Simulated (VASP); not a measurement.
# HgS (Fm-3m) in VASP: further runs

The runs below take HgS through single point, relaxation of cell and atoms, with PBE.

Program: VASP 6.6.1. These are calculated values, not measurements. Logs are shortened: lines on timing, memory, paths and dates and some standing lists are left out, and cuts for length are marked.

## 1. Starting point

It takes space group Fm-3m (No. 225, cubic). The conventional cell has a = 5.489 Å, b = 5.489 Å, c = 5.489 Å, α = 90.00°, β = 90.00°, γ = 90.00°. Around Hg (site symmetry m-3m) lie 6 S at 2.74 Å. S (site symmetry m-3m) has 6 Hg at 2.74 Å as nearest neighbours.

Measurements of this composition are mostly on another form, of space group No. 152.

## 2. Single point, PBE (relaxed again under DFT PBE, scalar-relativistic, plane waves, PAW)

INCAR

```
SYSTEM = HgS
PREC     = Accurate       ! precision mode
ENCUT    = 520            ! plane-wave cutoff, eV
EDIFF    = 1E-7           ! SCF threshold, eV
ISMEAR   = 0              ! smearing method
SIGMA    = 0.1            ! smearing width, eV
LREAL    = .False.        ! projectors in reciprocal space
LASPH    = .True.         ! aspherical terms in the spheres
NELM     = 100            ! most SCF steps
ALGO     = Normal         ! electronic algorithm
ISIF     = 2              ! what is computed and relaxed
LWAVE    = .False.        ! write WAVECAR
LCHARG   = .True.         ! write CHGCAR
GGA      = PE             ! functional
LELF     = .True.         ! ELF
LVHAR    = .True.       
NBANDS   = 16             ! bands
```

KPOINTS

```
regular mesh
0
Gamma
  14 14 14
  0 0 0
```

POSCAR

```
HgS
1.0
    0.0000000000      2.7836688197      2.7836688197
    2.7836688197      0.0000000000      2.7836688197
    2.7836688197      2.7836688197      0.0000000000
Hg S
1 1
Direct
    0.0000000000      0.0000000000      0.0000000000
    0.5000000000      0.5000000000      0.5000000000
```

Potentials or basis: VASP PAW PBE potentials, release 64 (Hg, S).

Run with:

```
cat potpaw_PBE.64/Hg/POTCAR potpaw_PBE.64/S/POTCAR > POTCAR
mpirun -np 1 vasp_std > vasp.out
```

OUTCAR:

```text
SYSTEM = HgS
   PREC = Accurate
   ENCUT = 520
   EDIFF = 1E-7
   ISMEAR = 0
   LREAL = .False.
   LASPH = .True.
   NELM = 100
   ISIF = 2
   GGA = PE

 ion  position               nearest neighbor table
   1  0.000  0.000  0.000-   2 2.78   2 2.78   2 2.78   2 2.78   2 2.78   2 2.78
   2  0.500  0.500  0.500-   1 2.78   1 2.78   1 2.78   1 2.78   1 2.78   1 2.78

  LATTYP: Found a face centered cubic cell.
 ALAT       =     5.5673376394

  Lattice vectors:

 A1 = (   0.0000000000,   2.7836688197,   2.7836688197)
 A2 = (   2.7836688197,   0.0000000000,   2.7836688197)
 A3 = (   2.7836688197,   2.7836688197,   0.0000000000)

Analysis of symmetry for initial positions (statically):
=====================================================================
 Subroutine PRICEL returns:
 Original cell was already a primitive cell.

 Routine SETGRP: Setting up the symmetry group for a
 face centered cubic supercell.

 Subroutine GETGRP returns: Found 48 space group operations
 (whereof 48 operations were pure point group operations)
 out of a pool of 48 trial point group operations.

The static configuration has the point symmetry O_h .

Analysis of symmetry for dynamics (positions and initial velocities):
=====================================================================
 Subroutine PRICEL returns:
 Original cell was already a primitive cell.

 Routine SETGRP: Setting up the symmetry group for a
 face centered cubic supercell.

 Subroutine GETGRP returns: Found 48 space group operations
 (whereof 48 operations were pure point group operations)
 out of a pool of 48 trial point group operations.

The dynamic configuration has the point symmetry O_h .

 Subroutine INISYM returns: Found 48 space group operations
 (whereof 48 operations are pure point group operations),
 and found     1 'primitive' translations

----------------------------------------------------------------------------------------

                                     Primitive cell

  volume of cell :      43.1403

  direct lattice vectors                    reciprocal lattice vectors
     0.000000000  2.783668820  2.783668820    -0.179619068  0.179619068  0.179619068
     2.783668820  0.000000000  2.783668820     0.179619068 -0.179619068  0.179619068
     2.783668820  2.783668820  0.000000000     0.179619068  0.179619068 -0.179619068

  length of vectors
     3.936702198  3.936702198  3.936702198     0.311109352  0.311109352  0.311109352

  position of ions in fractional coordinates (direct lattice)
     0.000000000  0.000000000  0.000000000
     0.500000000  0.500000000  0.500000000

  ion indices of the primitive-cell ions
[... 79 lines left out ...]
   IBRION =     -1    ionic relax: 0-MD 1-quasi-New 2-CG
   NFREE  =      0    steps in history (QN), initial steepest desc. (CG)
   ISIF   =      2    stress and relaxation
   ISYM   =      2    0-nonsym 1-usesym 2-fastsym
   POTIM  = 0.5000    time-step for ionic-motion
   TEBEG  =    0.0;   TEEND  =   0.0 temperature during run
   PSTRESS=    0.0 pullay stress
   NELECT =      18.0000    total number of electrons
   NUPDOWN=      -1.0000    fix difference up-down
   EMIN   =  10.00;   EMAX   =-10.00  energy-range for DOS
   EFERMI =   0.00;   METHOD = LEGACY
   ISMEAR =     0;   SIGMA  =   0.10  broadening in eV -4-tet -1-fermi 0-gaus
   EFERMI_NEDOS =   21; number of points for ismear=-14 and -15
   IALGO  =     38    algorithm
   IMIX   =      4    mixing-type and parameters
     AMIX     =   0.40;   BMIX     =  1.00
     AMIX_MAG =   1.60;   BMIX_MAG =  1.00
  volume/ion in A,a.u.               =      21.57       145.56
  Fermi-wavevector in a.u.,A,eV,Ry     =   1.223314  2.311729 20.361094  1.496498
  Thomas-Fermi vector in A             =   2.358430
   LORBIT       =      0    0 simple, 1 ext, 2 COOP (PROOUT), +10 PAW based schemes
   GGA     = PE    functional components
   LHFCALC =     F    Hartree Fock is set to
   AEXX    =    0.0000 exact exchange contribution
   IVDW    =     0    specifies the selected vdW correction
   LEPSILON=     F    determine dielectric tensor
   LRPA    =     F    only Hartree local field effects (RPA)
 non-spin polarized calculation
 Gauss-broadening in eV      SIGMA  =   0.10
  energy-cutoff  :      520.00
  volume of cell :       43.14
 maximum number of plane-waves:      1211
 NGX is ok and might be reduce to    30
   NGX = 15   NGY = 15   NGZ = 15

 number of electron      17.9999999 magnetization

 Free energy of the ion-electron system (eV)
  ---------------------------------------------------
  ext. energy  EPLUGINS =         0.00000000
  ---------------------------------------------------
  free energy    TOTEN  =        -4.19375420 eV

  energy without entropy =       -4.18906555  energy(sigma->0) =       -4.19140987

 E-fermi :   3.1616     XC(G=0): -10.3542

 val. band max:        3.1530429404   @ k =  -0.2857   0.2143   0.0000
 cond. band min:       3.2055607527   @ k =  -0.3571   0.1429   0.0000
 fundamental gap:      0.0525178123
 Fermi energy:         3.1615570641

 k-point     1 :       0.0000    0.0000    0.0000
  band No.  band energies     occupation
      1     -10.0137      2.00000
      2      -3.0119      2.00000
      3      -3.0119      2.00000
      4      -3.0119      2.00000
      5      -3.0071      2.00000
      6      -3.0071      2.00000
[... 433 lines left out ...]
      3      -3.1452      2.00000
      4      -3.1400      2.00000
      5      -2.8836      2.00000
      6      -2.8001      2.00000
[... 8 lines left out ...]
     15      15.5345      0.00000
     16      15.5367      0.00000

 [... further k-points ...]

------------------------ aborting loop because EDIFF is reached ----------------------------------------

  FORCE on cell =-STRESS in cart. coord.  units (eV):
  Direction    XX          YY          ZZ          XY          YZ          ZX
  --------------------------------------------------------------------------------------
  -------------------------------------------------------------------------------------
  Total        0.0856863      0.0856863      0.0856863     -0.0000000      0.0000000     -0.0000000
  in kB        3.1822866      3.1822866      3.1822866     -0.0000000      0.0000000     -0.0000000
  external PRESSURE =       3.1822866 kB  Pullay stress =       0.0000000 kB

 VOLUME and BASIS-vectors are now :
 -----------------------------------------------------------------------------
  energy-cutoff  :      520.00
  volume of cell :       43.14
      direct lattice vectors                 reciprocal lattice vectors
     0.000000000  2.783668820  2.783668820    -0.179619068  0.179619068  0.179619068
     2.783668820  0.000000000  2.783668820     0.179619068 -0.179619068  0.179619068
     2.783668820  2.783668820  0.000000000     0.179619068  0.179619068 -0.179619068

 POSITION                                       TOTAL-FORCE (eV/Angst)
 -----------------------------------------------------------------------------------
      0.00000      0.00000      0.00000         0.000000     -0.000000      0.000000
      2.78367      2.78367      2.78367        -0.000000      0.000000     -0.000000
 -----------------------------------------------------------------------------------
    total drift:                               -0.000000      0.000000      0.000000

  FREE ENERGIE OF THE ION-ELECTRON SYSTEM (eV)
  ---------------------------------------------------
  free  energy   TOTEN  =        -4.1937541981 eV

  energy  without entropy=       -4.1890655460  energy(sigma->0) =       -4.19140987
```

stdout:

```text
POSCAR found type information on POSCAR HgS
 POSCAR found :  2 types and       2 ions
 scaLAPACK will be used
 LDA part: xc-table for (Slater+PW92), standard interpolation
 POSCAR, INCAR and KPOINTS ok, starting setup
 FFT: planning ... GRIDC
 FFT: planning ... GRID_SOFT
 FFT: planning ... GRID
 WAVECAR not read
 entering main loop
```

Run time: 34 s. Hardware: 1 thread of Intel Xeon Platinum 8559C (Emerald Rapids), shared host; peak memory 0.21 GiB.

Results:

```
Free energy            : -4.1938 eV
Pressure               : 0.3 GPa
Band gap on the k mesh : none (metal or under the smearing width)
```

## 3. Relaxation of cell and atoms, PBE

INCAR

```
SYSTEM = HgS
PREC = Accurate
ENCUT = 600
EDIFF = 1E-7
ISMEAR = 0
SIGMA = 0.1
LREAL = .False.
LASPH = .True.
NELM = 100
ALGO = Fast
ISIF = 3
LWAVE = .False.
LCHARG = .False.
GGA = PE
IBRION = 2
NSW = 70
EDIFFG = -0.005
```

KPOINTS

```
Automatic mesh
0
Gamma
  14 14 14
  0 0 0
```

POSCAR

```
HgS
1.0
    0.0000000000      2.7446653770      2.7446653770
    2.7446653770      0.0000000000      2.7446653770
    2.7446653770      2.7446653770      0.0000000000
Hg S
1 1
Direct
    0.0000000000      0.0000000000      0.0000000000
    0.5000000000      0.5000000000      0.5000000000
```

Potentials or basis: VASP PAW PBE potentials, release 64 (Hg, S).

Run with:

```
cat potpaw_PBE.64/Hg/POTCAR potpaw_PBE.64/S/POTCAR > POTCAR
mpirun -np 1 vasp_std > vasp.out
```

Wall time 73 s (1 thread of Intel Xeon Platinum 8559C (Emerald Rapids), shared host); peak memory 0.24 GiB.

The run converged. Its results:

* Free energy: -4.1939 eV
* Relaxed volume: 21.69 Å³/atom
* Relaxed cell: a = 3.944 Å, b = 3.944 Å, c = 3.944 Å, α = 60.00°, β = 60.00°, γ = 60.00°
* Space group after relaxing (to 0.05 Å): Fm-3m (No. 225)
* Energy gained by relaxing: 10.8 meV/atom
* Ionic steps: 3
* Pressure after relaxing: 0.0 GPa
* Band gap on the k mesh: none (metal or under the smearing width)

The path:
```
step  energy change (eV)  largest force (eV/Å)  pressure (GPa)  volume (Å³)
   1              0.0000                0.0000            3.59        41.35
   2             -0.0185                0.0000           -1.19        44.19
   3             -0.0216                0.0000            0.00        43.37
```

Final structure:
```
Hg S
1.0
     0.00000    2.78862    2.78862
     2.78862    0.00000    2.78862
     2.78862    2.78862    0.00000
Hg S
1 1
Direct
  0.00000 0.00000 0.00000
  0.50000 0.50000 0.50000
```

Levels at points of the mesh, in eV from the Fermi level:
| k point | band 7 | band 8 | band 9 | band 10 | band 11 | band 12 |
| --- | --- | --- | --- | --- | --- | --- |
| (0.00, 0.00, 0.00) | -1.19 | -1.19 | -1.19 | -0.85 | 9.64 | 9.64 |
| (0.50, 0.00, 0.00) | -4.81 | 0.14 | 0.14 | 3.22 | 4.75 | 5.66 |
| (0.50, 0.50, 0.00) | -4.30 | -2.42 | -2.42 | -1.62 | 6.74 | 9.04 |

Spin-orbit coupling is left out, which matters for the levels of Hg.
